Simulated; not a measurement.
HfTe2: equation of state with LDA

Crystal: HfTe2.

```
CELL_PARAMETERS angstrom
3.99240 0.00000 0.00000
-1.99620 3.45752 0.00000
0.00000 0.00000 7.03236
ATOMIC_POSITIONS crystal
Hf 0.00000 0.00000 0.00000
Te 0.66667 0.33333 0.75270
Te 0.33333 0.66667 0.24730
```

The cell is a database's computed one.

* Program: an electronic-structure code
* Task: equation of state
* Functional: LDA
* Potentials or basis: all-electron LAPW, scalar-relativistic
* Basis error allowed: 0.002 eV/atom
* k mesh: 8 × 8 × 4
* Occupations: fermi-dirac, width 0.05 eV
* Spin: no spin polarisation

```yaml
Equilibrium_volume: "30.41 Å³/atom (rough: see the caveat)"
Bulk_modulus_at_fixed_shape_and_positions: 67 GPa (rough)
```

Energy against volume, from the lowest point:
| volume (Å³/atom) | energy (meV/atom) |
| --- | --- |
| 30.416 | 0.00 |
| 31.063 | 2.80 |
| 31.711 | 10.81 |
| 32.358 | 23.47 |
| 33.005 | 40.33 |
| 33.652 | 60.96 |
| 34.299 | 84.95 |

All runs of the series together: 2.1 min on 2 threads of Arm Neoverse V1, with other jobs on the host.

Caveat: the minimum lies near or beyond the end of the volumes run; the cell was scaled at fixed shape and fractional positions, which overstates the stiffness of a crystal with free parameters, most of all of layers and chains. The run has no spin-orbit coupling, so splittings on Hf, Te are missing.
